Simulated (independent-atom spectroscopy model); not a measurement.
Data sheet for Bi₂Pb₂Se₅ from an independent-atom model

Density 7.607 g/cm³ (from a DFT-relaxed cell); formula mass 1230 g/mol; mass fractions Bi 34.1 %, Pb 33.8 %, Se 32.2 %.

**X-ray fluorescence.** Simulated primary fluorescence of a thick homogeneous sample (Sherman equation, xraylib cascade cross sections); no secondary enhancement or detector response. Only a fixed set of main lines is modelled (Kα, Kβ; from Sc Lℓ, Lη, Lα, Lβ1-4,6,15, Lγ1-3; from Gd Mα and Mβ, which are rough), and Siegbahn partners within 80 eV are merged at their weighted mean. Lines under 1 keV or 0.3 % are left out.

Conditions: 20.216 keV photons, incidence 45°, take-off 45° from the surface.

| energy (keV) | assignment | relative intensity | depth (μm) |
| --- | --- | --- | --- |
| 2.347 | Pb Mα1,2 | 0.90 | 0.68 |
| 2.422 | Bi Mα1,2 | 1.1 | 0.73 |
| 2.444 | Pb Mβ | 0.57 | 0.74 |
| 2.525 | Bi Mβ | 0.53 | 0.64 |
| 9.184 | Pb Lℓ | 2.1 | 4.6 |
| 9.419 | Bi Lℓ | 2.4 | 4.8 |
| 10.450 | Pb Lα2 | 5.1 | 5.6 |
| 10.551 | Pb Lα1 | 45.1 | 5.7 |
| 10.731 | Bi Lα2 | 5.6 | 5.8 |
| 10.839 | Bi Lα1 | 50.4 | 5.9 |
| 11.208 | Se Kα1,2 | 100.0 | 6.1 |
| 11.349 | Pb Lη | 0.86 | 6.2 |
| 11.712 | Bi Lη | 0.97 | 6.5 |
| 12.142 | Pb Lβ6 | 0.78 | 6.8 |
| 12.307 | Pb Lβ4 | 3.3 | 6.9 |
| 12.480 | Bi Lβ6 | 0.89 | 7.0 |
| 12.494 | Se Kβ1,3 | 17.1 | 7.0 |
| 12.614 | Pb Lβ1 | 36.0 | 7.1 |
| 12.620 | Pb Lβ2,15 | 12.1 | 7.1 |
| 12.652 | Se Kβ2 | 0.95 | 7.1 |
| 12.691 | Bi Lβ4 | 2.7 | 5.4 |
| 12.794 | Pb Lβ3 | 2.8 | 5.4 |
| 12.976 | Bi Lβ2,15 | 10.2 | 5.5 |
| 13.024 | Bi Lβ1 | 30.5 | 5.6 |
| 13.211 | Bi Lβ3 | 2.5 | 4.8 |
| 14.765 | Pb Lγ1 | 5.1 | 4.9 |
| 15.097 | Pb Lγ2 | 0.62 | 5.1 |
| 15.216 | Pb Lγ3 | 0.69 | 4.8 |
| 15.248 | Bi Lγ1 | 5.5 | 4.8 |
| 15.582 | Bi Lγ2 | 0.64 | 5.0 |
| 15.709 | Bi Lγ3 | 0.76 | 5.1 |

The depth is the 1/e sampling depth of each line in this geometry.

**Electron mean free paths.** Computed with TPP-2M (inelastic) and free-atom Dirac partial waves (elastic, transport); the effective attenuation length for overlayers is L = λ(1 − 0.738 ω) with albedo ω = λ/(λ + λ_tr). The TPP-2M gap parameter is set to 0, which shortens the paths if the solid is an insulator. Both formulas are extrapolated above 2 keV.

TPP-2M valence count per formula unit: 48; free-electron plasmon energy 15.7 eV.

```
energy (eV)  inelastic λ (nm)  elastic (nm)  transport (nm)  albedo  attenuation length (nm)
        500              1.31         0.849            3.25   0.287                     1.03
        700              1.66          1.02            4.13   0.287                     1.31
       1180              2.45          1.34            6.68   0.268                     1.97
       1400              2.80          1.46            7.96   0.260                     2.26
       2000              3.70          1.76            11.9   0.238                     3.05
       5410              8.30          3.06            43.1   0.162                     7.31
       8000              11.5          3.86            75.0   0.133                     10.4
      10000              13.9          4.41             103   0.119                     12.7
```

**X-ray optical constants.** Computed refractive index n = 1 − δ + iβ (Henke tables, independent atoms, no near-edge structure). The attenuation length counts photoabsorption alone, and no critical angle is given where β exceeds 0.3 δ.

```csv
hν (eV),δ,β,attenuation length (μm),critical angle (°)
183.3,9.541e-03,7.165e-03,0.0751,–
277,4.621e-03,4.433e-03,0.0803,–
398,3.099e-03,2.712e-03,0.0914,–
1980,2.493e-04,7.653e-05,0.651,–
4510.8,6.004e-05,1.310e-05,1.67,0.628
10500,1.103e-05,6.455e-07,14.6,0.269
17479.3,4.089e-06,4.453e-07,12.7,0.164
```

The total electron density is 1.87 per Å³.

**Photoelectron survey.** Peak areas are calculated for a homogeneous solid (computed cross sections, dipole angular factors, TPP-2M paths, tabulated binding energies of the elements, no chemical shifts). The TPP-2M gap parameter is set to 0, which shortens the paths if the solid is an insulator. At this photon energy non-dipole terms are ignored and TPP-2M is extrapolated. Listed are full shells bound by more than 14 eV, with kinetic energy above 150 eV and area above 1 % of the strongest (a doublet is listed only if both partners pass the cuts on binding and kinetic energy, and then whole if its stronger partner passes 1 %); Auger lines and the 2s levels of N, O and F are left out, and shallow levels are bands in real solids.

Conditions: photon energy 2984.3 eV, 54.7° between source and analyser.

```csv
binding energy (eV),assignment,relative intensity
18.1,Pb 5d5/2,5.4
20.7,Pb 5d3/2,4.0
23.8,Bi 5d5/2,6.2
26.9,Bi 5d3/2,4.5
54.6,Se 3d5/2,4.1
55.5,Se 3d3/2,2.8
83.3,Pb 5p3/2,5.8
92.6,Bi 5p3/2,6.1
106.4,Pb 5p1/2,2.7
119.0,Bi 5p1/2,2.9
136.9,Pb 4f7/2,18.1
141.7,Pb 4f5/2,14.4
147.0,Pb 5s,2.5
157.0,Bi 4f7/2,20.0
159.3,Bi 5s,2.6
160.7,Se 3p3/2,18.8
162.3,Bi 4f5/2,15.9
166.5,Se 3p1/2,10.0
229.6,Se 3s,13.0
412.2,Pb 4d5/2,41.5
434.3,Pb 4d3/2,29.6
440.1,Bi 4d5/2,43.2
464.0,Bi 4d3/2,30.8
643.5,Pb 4p3/2,25.4
678.8,Bi 4p3/2,25.9
761.9,Pb 4p1/2,10.7
805.2,Bi 4p1/2,10.7
891.8,Pb 4s,8.2
939.0,Bi 4s,8.2
1433.9,Se 2p3/2,100.0
1474.3,Se 2p1/2,52.0
1652.0,Se 2s,42.6
2484.0,Pb 3d5/2,79.1
2580.0,Bi 3d5/2,71.8
2586.0,Pb 3d3/2,48.2
2688.0,Bi 3d3/2,41.7
```
